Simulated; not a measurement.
Input of a run:

input.yaml

```yaml
crystal:
  lattice:
    - [5.26, 0.0, 0.0]
    - [0.0, 5.068, 0.0]
    - [0.0, 0.0, 5.077]
  atoms:
    - { symbol: Zr, position: [0.53, 0.733, 0.25] }
    - { symbol: Zr, position: [0.47, 0.267, 0.75] }
    - { symbol: Zr, position: [0.03, 0.267, 0.25] }
    - { symbol: Zr, position: [0.97, 0.733, 0.75] }
    - { symbol: O, position: [0.729, 0.463, 0.5] }
    - { symbol: O, position: [0.271, 0.537, 0.0] }
    - { symbol: O, position: [0.229, 0.537, 0.5] }
    - { symbol: O, position: [0.771, 0.463, 0.0] }
    - { symbol: O, position: [0.861, 0.932, 0.394] }
    - { symbol: O, position: [0.139, 0.068, 0.894] }
    - { symbol: O, position: [0.361, 0.068, 0.394] }
    - { symbol: O, position: [0.639, 0.932, 0.894] }
hamiltonian:
  xc: pbesol
  pseudopotentials: { kind: paw }
kpoints:
  mp_grid: { grid: [5, 5, 5] }
scf:
  occupations: { method: fermi_dirac, width: 0.05 }
output:
  forces: true
  stress: true
  eigenvalues: true
  write_density: true
  write_potential: true
  elf: true
  volumetric_format: npy
relax:
  f_tol: 0.01
  max_steps: 40
  cell: { stress_tol: 0.05 }
```

Potentials or basis: built-in PAW.

Run with:

```console
$ dft run input.yaml --threads 4 --pin off --max-ram 11264MiB --backend cpu --events-out ev --progress --plain --runs-dir out
```

Q: What does it give for the space group after relaxing (to 0.05 Å)?

A: Pca2_1 (No. 29).

Q: What does it give for the band gap on the k mesh?

A: 3.86 eV, indirect (least direct gap 4.04 eV).

The path:
| step | energy change (eV) | largest force (eV/Å) | volume (Å³) |
| --- | --- | --- | --- |
| 1 | 0.0000 | 0.2145 | 135.34 |
| 2 | -0.0157 | 0.1030 | 134.71 |
| 3 | -0.0192 | 0.0613 | 134.69 |
| 4 | -0.0206 | 0.0121 | 134.69 |
| 5 | -0.0211 | 0.0069 | 134.61 |
| 6 | -0.0210 | 0.0038 | 134.63 |
| 7 | -0.0179 | 0.0037 | 134.63 |
| 8 | -0.0180 | 0.0002 | 134.60 |
| 9 | -0.0178 | 0.0002 | 134.60 |

Caveat: odd divisions of the mesh miss points on the zone boundary, where band edges often lie, so the gap on the mesh can be too wide; the plane-wave basis is chosen anew once the cell has moved, so the energies of steps on either side of that aren't comparable; the PAW data sets come from PBE, with cores solved anew for the run's functional, which leaves a small shift of forces and pressure. PBEsol gaps usually lie below the measured ones, often by a third to a half.

Time and hardware: the PBEsol cell relaxation behind this (12 atoms in its input) took 41 s on 4 threads of Intel Xeon 6975P-C (Granite Rapids), with a peak memory of 0.63 GiB. The host was shared, and the program was a development build.
